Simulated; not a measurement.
# HgS (F-43m): a series of runs

One crystal, HgS, is run at these levels: BLYP, r2SCAN; tasks: band structure.

Program: an electronic-structure code. These are calculated values, not measurements. Logs are shortened: lines on timing, memory, paths and dates and some standing lists are left out, and cuts for length are marked.

### 1 The structure

It takes space group F-43m (No. 216, cubic). Conventional cell: a = 5.852 Å, b = 5.852 Å, c = 5.852 Å, α = 90.00°, β = 90.00°, γ = 90.00°. Hg (site symmetry -43m) has 4 S at 2.53 Å as nearest neighbours. S (site symmetry -43m) is surrounded by 4 Hg at 2.53 Å.

Measurements of this composition are mostly on another form, of space group No. 152.

### 2 Band structure, BLYP

Input file input.yaml:

```yaml
crystal:
  lattice:
    - [0.0, 2.92585, 2.92585]
    - [2.92585, 0.0, 2.92585]
    - [2.92585, 2.92585, 0.0]
  atoms:
    - { symbol: Hg, position: [0.0, 0.0, 0.0] }
    - { symbol: S, position: [0.75, 0.75, 0.75] }
hamiltonian:
  xc: blyp
  pseudopotentials: { kind: paw }
kpoints:
  mp_grid: { grid: [8, 8, 8] }
  band_path:
    path:
      - [[0.0, 0.0, 0.0], [0.5, 0.0, 0.5], [0.5, 0.25, 0.75], [0.375, 0.375, 0.75], [0.0, 0.0, 0.0], [0.5, 0.5, 0.5], [0.625, 0.25, 0.625], [0.5, 0.25, 0.75], [0.5, 0.5, 0.5], [0.375, 0.375, 0.75]]
      - [[0.625, 0.25, 0.625], [0.5, 0.0, 0.5]]
    npoints: 14
scf:
  occupations: { method: fermi_dirac, width: 0.05 }
  n_extra_bands: 6
output:
  forces: true
  stress: true
  eigenvalues: true
  fatbands: false
```

Potentials or basis: built-in PAW.

Launch:

```sh
dft run input.yaml --threads 2 --pin off --max-ram 5632MiB --backend cpu --events-out ev --progress --plain --runs-dir out
```

Standard output:

```text
Warning: RAYON_NUM_THREADS=2 ignored (pool sized by the plan → 2); use --threads N
scf.n_extra_bands = 6 over 13 filled bands (N_el = 26.0): the run solves 19 bands
Engine: dft, x86_64-unknown-linux-gnu
Pseudopotentials: kind: paw
Pseudopotential: Hg, paw, valence charge 20, recommended cutoff 420 eV (normal), Hg.paw
Pseudopotential: S, paw, valence charge 6, recommended cutoff 420 eV (normal), S.paw
Functional definition: BLYP
  parameter beta = 0.0042
  parameter a = 0.04918
  parameter b = 0.132
  parameter c = 0.2533
  parameter d = 0.349
  exchange = b88_x(beta = beta)
  correlation = lyp_c(a = a, b = b, c = c, d = d)
Crystal: 2 atoms, lattice volume = 50.094 Å³
Basis set: ecut = 420 eV, 941 PW (Γ), exchange–correlation on 60×60×60 points (8 copies of the dense FFT grid, shifted against one another)
Bands: 19, of which v1, the nominal top of the filled ones, is band 13 counted from 1 (12 counted from 0)
Symmetry: 24 space group operations
Space group: F-43m (ITA 216), of the structure as read, at distance tolerance 3.7e-5 Å
k-points: 29 of 512 (time reversal used)
Non-local potential: Hg, projectors of the file, l = 0: 3, l = 1: 2, l = 2: 2, l = 3: 1
Non-local potential: S, projectors of the file, l = 0: 2, l = 1: 2, l = 2: 2
PAW form: soft (Blöchl's): semilocal exchange-correlation on the pseudo side does not see the compensation charge
PAW frozen core: Hg, regenerated for the run's functional, and the local potential with it (the file was generated under x = pbe(κ = 0.804, μ = 0.2195149727645171), c = pbe(β = 0.06672455060314922))
PAW frozen core: S, regenerated for the run's functional, and the local potential with it (the file was generated under x = pbe(κ = 0.804, μ = 0.2195149727645171), c = pbe(β = 0.06672455060314922))
PAW one-centre angular grid: Hg, 590 points (default); XC on 64 Gauss nodes
PAW one-centre angular grid: S, 110 points (default); XC on 64 Gauss nodes
Initial density: superposition of atomic densities (neutral atoms: chi_scale 0, normalization atom), corrected by the library's trained network
Initial wavefunctions: pseudopotential atomic-orbital guess
Functional: x = b88, c = lyp
SCF iter   1: F=—  HF=-14747.616702 eV  |F-HF|=—  |Δ(HF+E_count)|=         —  Δρ=5.60e-3  dr2=1.61e-2  ethr=1.77e-3  ⟨swp⟩=5.8  Hψ=2772  notcnv=0  defer=9
preconditioner: auto → none  [insulator: Δε(μ)=0.780 eV  Ē_g=13.233 eV  σ=0.050 eV  W_gap=0.76  n_scr=14 (ndim 8)  ℏωp=22.3 eV  f_vac=0.120  D(μ)=0.06/eV (n_scr^D=0)  ε∞_Penn≈3.8]
SCF iter   2: F=—  HF=-14747.612615 eV  |F-HF|=—  |Δ(HF+E_count)|=   4.09e-3  Δρ=1.83e-3  dr2=2.09e-3  ethr=6.21e-5  ⟨swp⟩=2.0  Hψ=1174  notcnv=0  defer=41
SCF iter   3: F=—  HF=-14747.612125 eV  |F-HF|=—  |Δ(HF+E_count)|=   4.90e-4  Δρ=1.03e-3  dr2=2.63e-4  ethr=8.03e-6  ⟨swp⟩=2.2  Hψ=673  notcnv=0  defer=41
SCF iter   4: F=—  HF=-14747.612097 eV  |F-HF|=—  |Δ(HF+E_count)|=   2.76e-5  Δρ=3.35e-4  dr2=4.14e-5  ethr=1.01e-6  ⟨swp⟩=2.8  Hψ=924  notcnv=0  defer=41
SCF iter   5: F=—  HF=-14747.612083 eV  |F-HF|=—  |Δ(HF+E_count)|=   1.37e-5  Δρ=6.52e-5  dr2=9.03e-7  ethr=1.59e-7  ⟨swp⟩=2.8  Hψ=852  notcnv=0  defer=41
SCF iter   6: F=-14747.612084 eV  HF=-14747.612084 eV  |F-HF|=2.38e-9  |Δ(HF+E_count)|=   2.93e-7  Δρ=6.19e-6  dr2=9.09e-9  ethr=3.85e-10  ⟨swp⟩=8.7  Hψ=2621  notcnv=0
SCF 1 converged in 6 iterations: F = -14747.612084 eV  dr2 = 9.09e-9
NSCF: frozen V_eff on 142 k-points
SCF converged after 6 iterations
Free energy (F): -14747.612084 eV
Harris-Foulkes:  -14747.612084 eV  (|F-HF|=2.38e-9)
Internal energy: -14747.611460 eV  (E = F + TS)
E sigma→0 (E₀):  -14747.611772 eV
Entropy (-TS):   -0.000623 eV (-0.312 meV/atom)
Fermi energy:    8.762694 eV
--- Per-component energies (eV) ---
  E_band       = -483.654147
  E_kinetic    = 711.685467
  E_local      = -3427.951290  (includes V_loc(G=0)·N_el)
  E_nonlocal   = 99.075442
  E_hartree    = 1459.503400
  E_xc         = -313.818860
  E_vxc        = -343.568468  (∫ρ·V_xc dr)
  E_paw        = -10579.937410  (= ΣΔE_a)
  E_vpaw       = -441.906945  (= ΣTr[D̂ρ^β])
  E_aug_tail   = 0.000923  (compensation charges beyond the density's cutoff)
  E_ewald      = -2696.337119
  E_core_change = 0.167988  (= ΣΔE_core)
  E_smearing   = -0.000623  (= −TS)
  E_closure    = -0.000000  (closes the sum)
  Σ components = -14747.612084   (vs F -14747.612084, Δ=0.00e0)
--- Forces (eV/Å), atoms counted from 1 ---
  atom   1  Hg    -0.00000000    -0.00000000    -0.00000000
  atom   2  S      0.00000000    -0.00000000    -0.00000000
  max |Σ_I F_I| component: 2.27e-16 eV/Å
--- Stress (GPa, compression-positive) ---
        8.391283       0.000000      -0.000000
        0.000000       8.391283       0.000000
       -0.000000       0.000000       8.391283
  P = ⅓ Tr σ = 8.3913 GPa (83.913 kbar)
--- Band table (eV; the first three rows and the last of 29) ---
  k-point 0: bands = ["-105.5976", "-54.0028", "-54.0028", "-54.0028", "-4.5733", "1.6114", "1.6114", "1.6114", "2.5077", "2.5077", "8.1887", "8.7046", "8.7046", "8.7046", "14.7367", "14.7367", "14.7367", "18.8024", "20.2461"]
  k-point 1: bands = ["-105.5976", "-54.0029", "-54.0028", "-54.0028", "-4.4979", "1.6385", "1.6482", "1.6482", "2.5050", "2.5050", "7.1794", "8.5546", "8.5546", "9.4633", "14.3643", "14.9397", "14.9397", "19.6634", "19.6634"]
  k-point 2: bands = ["-105.5976", "-54.0032", "-54.0029", "-54.0029", "-4.3109", "1.7295", "1.7295", "1.7903", "2.5139", "2.5139", "5.7490", "8.2084", "8.2084", "10.0695", "14.3390", "15.3130", "15.3130", "19.3572", "19.3572"]
  k-point 28: bands = ["-105.5976", "-54.0035", "-54.0034", "-54.0032", "-3.8570", "1.9518", "2.0934", "2.3863", "2.4485", "3.2731", "3.5553", "5.9219", "6.4065", "12.4616", "14.0832", "15.4767", "16.7007", "19.2688", "21.3380"]
```

bands.tsv:

```text
# k_distance	band_0	band_1	band_2	band_3	band_4	band_5	band_6	band_7	band_8	band_9	band_10	band_11	band_12	band_13	band_14	band_15	band_16	band_17	band_18
[... 159 lines left out ...]
6.838296	-114.360319	-62.766365	-62.765871	-62.765865	-12.618083	-7.010025	-6.527632	-6.526499	-6.100074	-5.820845	-4.927343	-2.389085	-2.357644	3.162639	3.482436	8.497000	10.055323	10.121308	11.376230
6.865412	-114.360319	-62.766368	-62.765868	-62.765866	-12.618046	-7.013365	-6.525711	-6.525447	-6.098497	-5.827770	-4.921871	-2.373055	-2.365128	3.154025	3.459328	8.507662	10.128305	10.146506	11.306123
6.892528	-114.360319	-62.766368	-62.765867	-62.765867	-12.618036	-7.014490	-6.525070	-6.525070	-6.097969	-5.830104	-4.920047	-2.367628	-2.367628	3.150892	3.451784	8.511297	10.154918	10.154918	11.280265
```

Run time: 5.8 s. Hardware: 2 threads of Intel Xeon at 2.50GHz (Skylake/Cascade Lake), shared host; peak memory 0.36 GiB.

Results:

| Item | Value |
| --- | --- |
| Free energy | -14747.6121 eV |
| Pressure | 8.4 GPa |
| Band gap on the k mesh | none (metal or under the smearing width) |

Levels at the corners of the path, in eV from the Fermi level:
| point | band 9 | band 10 | band 11 | band 12 | band 13 | band 14 | band 15 | band 16 | band 17 | band 18 |
| --- | --- | --- | --- | --- | --- | --- | --- | --- | --- | --- |
| Γ | -6.25 | -6.25 | -0.57 | -0.06 | -0.06 | -0.06 | 5.97 | 5.97 | 5.97 | 10.04 |
| X | -6.10 | -5.83 | -4.92 | -2.37 | -2.37 | 3.15 | 3.45 | 8.51 | 10.15 | 10.15 |
| W | -6.31 | -5.49 | -5.21 | -2.84 | -2.36 | 3.70 | 5.32 | 6.71 | 7.94 | 10.51 |
| K | -6.18 | -5.62 | -5.16 | -2.90 | -1.93 | 3.25 | 4.70 | 8.15 | 8.47 | 9.11 |
| Γ | -6.25 | -6.25 | -0.57 | -0.06 | -0.06 | -0.06 | 5.97 | 5.97 | 5.97 | 10.04 |
| L | -6.18 | -5.85 | -5.55 | -1.03 | -1.03 | 1.51 | 6.73 | 6.73 | 6.90 | 10.22 |
| U | -6.18 | -5.62 | -5.16 | -2.90 | -1.93 | 3.25 | 4.70 | 8.15 | 8.47 | 9.11 |
| W | -6.31 | -5.49 | -5.21 | -2.84 | -2.36 | 3.70 | 5.32 | 6.71 | 7.94 | 10.51 |
| L | -6.18 | -5.85 | -5.55 | -1.03 | -1.03 | 1.51 | 6.73 | 6.73 | 6.90 | 10.22 |
| K | -6.18 | -5.62 | -5.16 | -2.90 | -1.93 | 3.25 | 4.70 | 8.15 | 8.47 | 9.11 |
| U | -6.18 | -5.62 | -5.16 | -2.90 | -1.93 | 3.25 | 4.70 | 8.15 | 8.47 | 9.11 |
| X | -6.10 | -5.83 | -4.92 | -2.37 | -2.37 | 3.15 | 3.45 | 8.51 | 10.15 | 10.15 |

Caveat: spin-orbit coupling is left out, which moves the levels of the heavy elements; the PAW data sets come from PBE, with cores solved anew for the run's functional, which leaves a small shift of forces and pressure.

### 3 Band structure, r2SCAN

input.yaml, as its differences from that of step 2:

```diff
@@ -9,3 +9,3 @@
 hamiltonian:
-  xc: blyp
+  xc: r2scan
   pseudopotentials: { kind: paw }
@@ -25,2 +25,6 @@
   eigenvalues: true
-  fatbands: false
+  fatbands: true
+  write_density: true
+  write_potential: true
+  elf: true
+  volumetric_format: npy
```

Potentials or basis: built-in PAW.

Launch:

```sh
dft run input.yaml --threads 2 --pin off --max-ram 5632MiB --backend cpu --events-out ev --progress --plain --runs-dir out
```

Wall time 17 s (2 threads of Intel Xeon at 2.50GHz (Skylake/Cascade Lake), shared host); peak memory 0.5 GiB.

It converged, with:

- Free energy: -14734.0406 eV
- Pressure: 2.5 GPa
- Band gap on the k mesh: none (metal or under the smearing width)

Levels at the corners of the path, in eV from the Fermi level:
```tsv
point	band 9	band 10	band 11	band 12	band 13	band 14	band 15	band 16	band 17	band 18
Γ	-6.48	-6.48	-0.21	-0.06	-0.06	-0.06	6.38	6.38	6.38	10.26
X	-6.32	-6.03	-5.03	-2.47	-2.47	3.44	3.66	8.86	10.86	10.86
W	-6.55	-5.68	-5.33	-2.96	-2.47	4.11	5.54	7.20	8.12	11.27
K	-6.40	-5.81	-5.29	-3.02	-2.01	3.58	4.97	8.43	8.97	9.69
Γ	-6.48	-6.48	-0.21	-0.06	-0.06	-0.06	6.38	6.38	6.38	10.26
L	-6.41	-6.06	-5.71	-1.07	-1.07	1.84	7.11	7.11	7.26	10.46
U	-6.40	-5.81	-5.29	-3.02	-2.01	3.58	4.97	8.43	8.97	9.69
W	-6.55	-5.68	-5.33	-2.96	-2.47	4.11	5.54	7.20	8.12	11.27
L	-6.41	-6.06	-5.71	-1.07	-1.07	1.84	7.11	7.11	7.26	10.46
K	-6.40	-5.81	-5.29	-3.02	-2.01	3.58	4.97	8.43	8.97	9.69
U	-6.40	-5.81	-5.29	-3.02	-2.01	3.58	4.97	8.43	8.97	9.69
X	-6.32	-6.03	-5.03	-2.47	-2.47	3.44	3.66	8.86	10.86	10.86
```

Caveat: spin-orbit coupling is left out, which moves the levels of the heavy elements; the PAW data sets come from PBE, with cores solved anew for the run's functional, which leaves a small shift of forces and pressure.
